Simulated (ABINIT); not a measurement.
# MgTe (F-43m) in ABINIT: a series of runs, part 2 of 2

ABINIT 10.8.3 (patched build).

## 3. Band structure, PBE, spin-orbit coupling, no magnetisation

Contents of run.abi:

```
# Datasets: ground state, then fixed potential
ndtset 2

# Pseudopotentials
pp_dirpath "./"
pseudos "Te.GGA_PBE-JTH.xml, Mg.GGA_PBE-JTH.xml"

# Structure
acell 4.5707365703 4.5707365703 4.5707365703 Angstrom
rprim
     0.0000000000     0.7071067812     0.7071067812
     0.7071067812     0.0000000000     0.7071067812
     0.7071067812     0.7071067812     0.0000000000
ntypat 2
znucl 52 12
natom 2
typat 1 2
xred
     0.2500000000     0.2500000000     0.2500000000
     0.0000000000     0.0000000000     0.0000000000

# Plane-wave basis
ecut 19.0
pawecutdg 38.0
pawxcdev 0

# Exchange and correlation
ixc 11

# Bands and occupations
occopt 3
tsmear 0.00183747

# Spin
nspinor 2
nspden 1
pawspnorb 1

# SCF cycle
nstep 100

# Output
iomode 3
prtwf 0
prteig 0
prtebands 0
enunit 1
prtden1 1
prtvha1 1
prtvclmb1 1
prtpot1 1

# Dataset 1
kptopt1 4
ngkpt1 7 7 7
nshiftk1 1
shiftk1 0.0 0.0 0.0
nband1 24
tolvrs1 1.0e-9

# Dataset 2: bands along G-X-W-K-G-L-U-W-L-K
iscf2 -2
getden2 1
nband2 36
nbdbuf2 8
tolwfr2 1.0e-11
kptopt2 -9
ndivsm2 6
prteig2 1
prtvol2 -3
kptbounds2
     0.0000000000     0.0000000000     0.0000000000
     0.5000000000     0.0000000000     0.5000000000
     0.5000000000     0.2500000000     0.7500000000
     0.3750000000     0.3750000000     0.7500000000
     0.0000000000     0.0000000000     0.0000000000
     0.5000000000     0.5000000000     0.5000000000
     0.6250000000     0.2500000000     0.6250000000
     0.5000000000     0.2500000000     0.7500000000
     0.5000000000     0.5000000000     0.5000000000
     0.3750000000     0.3750000000     0.7500000000
```

Potentials or basis: JTH PAW PBE v2.0.

Launch:

```
abinit run.abi > log 2>&1
```

run.abo:

```text
.Version 10.8.3 of ABINIT
 DATASET    1 : space group F2 3 (#196); Bravais cF (face-center cubic)
================================================================================
 Values of the parameters that define the memory need for DATASET  1.
     intxc =       0    ionmov =       0      iscf =      17    lmnmax =       8
     lnmax =       4     mgfft =      36  mpssoang =       2    mqgrid =    3001
     natom =       2  nloc_mem =       2    nspden =       1   nspinor =       2
    nsppol =       1      nsym =      12    n1xccc =       1    ntypat =       2
    occopt =       3   xclevel =       2
       mpw =        1823          nfft =       46656          nkpt =          35
 PAW method is used; the additional fine FFT grid is defined by:
   mgfftf=        48    nfftf =    110592
================================================================================
================================================================================

 DATASET    2 : space group F2 3 (#196); Bravais cF (face-center cubic)
================================================================================
 Values of the parameters that define the memory need for DATASET  2.
     intxc =       0    ionmov =       0      iscf =      -2    lmnmax =       8
     lnmax =       4     mgfft =      36  mpssoang =       2    mqgrid =    3001
     natom =       2  nloc_mem =       2    nspden =       1   nspinor =       2
    nsppol =       1      nsym =      12    n1xccc =       1    ntypat =       2
    occopt =       3   xclevel =       2
       mpw =        1829          nfft =       46656          nkpt =         103
 PAW method is used; the additional fine FFT grid is defined by:
   mgfftf=        48    nfftf =    110592
================================================================================
================================================================================

--------------------------------------------------------------------------------
[... 1588 lines left out ...]
 cartesian coordinates (angstrom) at end:
    1      1.61599941196898     1.61599941196898     1.61599941196898
    2      0.00000000000000     0.00000000000000     0.00000000000000
 length scales=  8.637440311538  8.637440311538  8.637440311538 bohr
              =  4.570736570300  4.570736570300  4.570736570300 angstroms
 Eigenvalues (   eV  ) for nkpt= 103  k points:
 kpt#   1, nband= 36, wtk=  1.00000, kpt=  0.0000  0.0000  0.0000 (reduced coord)
 -79.13768  -79.13768  -46.08188  -46.08188  -45.79434  -45.79434  -45.79434  -45.79434
 -14.26158  -14.26158   -4.64928   -4.64928   -3.83195   -3.83195   -3.83195   -3.83195
  -1.67082   -1.67082    1.37440    1.37440    1.39901    1.39901    1.39901    1.39901
   4.61262    4.61262    4.61262    4.61262    4.85750    4.85750    6.43311    6.43311
   6.49307    6.49307    6.49307    6.49307
 kpt#   2, nband= 36, wtk=  1.00000, kpt=  0.0294  0.0000  0.0294 (reduced coord)
 -79.13768  -79.13768  -46.08196  -46.08196  -45.79442  -45.79442  -45.79441  -45.79441
 -14.25590  -14.25590   -4.67306   -4.67306   -3.88295   -3.88295   -3.84693   -3.84693
  -1.59816   -1.59816    1.35028    1.35028    1.41318    1.41318    1.42641    1.42641
   4.48014    4.48014    4.62484    4.62484    4.91476    4.91476    6.46692    6.46692
   6.51397    6.51397    6.57611    6.57611
 kpt#   3, nband= 36, wtk=  1.00000, kpt=  0.0588  0.0000  0.0588 (reduced coord)
 -79.13768  -79.13768  -46.08196  -46.08196  -45.79442  -45.79442  -45.79441  -45.79441
 -14.23899  -14.23899   -4.74549   -4.74549   -4.01337   -4.01337   -3.89058   -3.89058
  -1.40191   -1.40191    1.24454    1.24454    1.49398    1.49398    1.50868    1.50868
   4.15761    4.15761    4.66151    4.66151    5.08204    5.08204    6.53514    6.53514
[... 587 lines left out ...]
   4.36568    4.37952    5.22285    5.22365    8.25245    8.27073    9.08611    9.25827
   9.73020    9.74093   10.74885   10.75060
 kpt# 102, nband= 36, wtk=  1.00000, kpt=  0.3875  0.3875  0.7250 (reduced coord)
 -79.13767  -79.13767  -46.08208  -46.08200  -45.79462  -45.79452  -45.79448  -45.79445
 -13.49782  -13.49725   -7.02576   -6.78367   -6.24150   -5.91319   -4.97718   -4.94859
  -0.56148   -0.54654    1.31396    1.47096    3.40621    3.41287    3.67663    3.67747
   4.20453    4.21940    5.21995    5.22022    8.79013    8.88759    9.30017    9.39965
  10.02905   10.03899   10.44828   10.45777
 kpt# 103, nband= 36, wtk=  1.00000, kpt=  0.3750  0.3750  0.7500 (reduced coord)
 -79.13767  -79.13767  -46.08205  -46.08197  -45.79459  -45.79448  -45.79446  -45.79443
 -13.48662  -13.48605   -7.03891   -6.81805   -6.20187   -5.89491   -5.02347   -4.99419
  -0.65408   -0.63780    1.05326    1.19347    3.74781    3.76094    3.99170    3.99276
   4.14872    4.15629    5.35574    5.35575    8.88755    9.10787    9.62929    9.66230
  10.18657   10.21058   10.32207   10.36807

== END DATASET(S) ==============================================================
================================================================================

 -outvars: echo values of variables after computation  --------
            acell      8.6374403115E+00  8.6374403115E+00  8.6374403115E+00 Bohr
           etotal1    -7.1964157547E+01
            fcart1     5.5108563067E-30 -5.5108563067E-30  5.5108563067E-30
                      -5.5108563067E-30  5.5108563067E-30 -5.5108563067E-30
            rprim      0.0000000000E+00  7.0710678120E-01  7.0710678120E-01
                       7.0710678120E-01  0.0000000000E+00  7.0710678120E-01
                       7.0710678120E-01  7.0710678120E-01  0.0000000000E+00
           strten1    -2.3078094216E-05 -2.3078094216E-05 -2.3078094216E-05
                       0.0000000000E+00  0.0000000000E+00  0.0000000000E+00
           xangst      1.6159994120E+00  1.6159994120E+00  1.6159994120E+00
                       0.0000000000E+00  0.0000000000E+00  0.0000000000E+00
             xred      2.5000000000E-01  2.5000000000E-01  2.5000000000E-01
                       0.0000000000E+00  0.0000000000E+00  0.0000000000E+00
 Calculation completed.
```

It took 6.9 min on 1 thread of Arm Neoverse V1, shared host; peak memory 0.31 GiB.

What came out:

| Property | Result |
| --- | --- |
| Free energy | -1958.2445 eV |
| Pressure | 0.7 GPa |
| Band gap on the k mesh | 2.16 eV, direct |
| Band gap along the path | 2.16 eV, direct |
| Valence electrons inside the program's atomic spheres | Te 3.21; Mg 8.20 |

Levels at the corners of the path, in eV from the valence-band top:
```csv
point,band 14,band 15,band 16,band 17,band 18,band 19
Γ,0.00,0.00,0.00,2.16,2.16,5.21
X,-1.62,-1.24,-1.24,2.57,2.57,3.26
W,-1.96,-1.68,-1.62,4.29,4.31,5.28
K,-2.06,-1.19,-1.16,3.18,3.19,4.89
Γ,0.00,0.00,0.00,2.16,2.16,5.21
L,-0.92,-0.44,-0.44,2.95,2.95,5.26
U,-2.06,-1.19,-1.16,3.18,3.19,4.89
W,-1.96,-1.68,-1.62,4.29,4.31,5.28
L,-0.92,-0.44,-0.44,2.95,2.95,5.26
K,-2.06,-1.19,-1.16,3.18,3.19,4.89
```
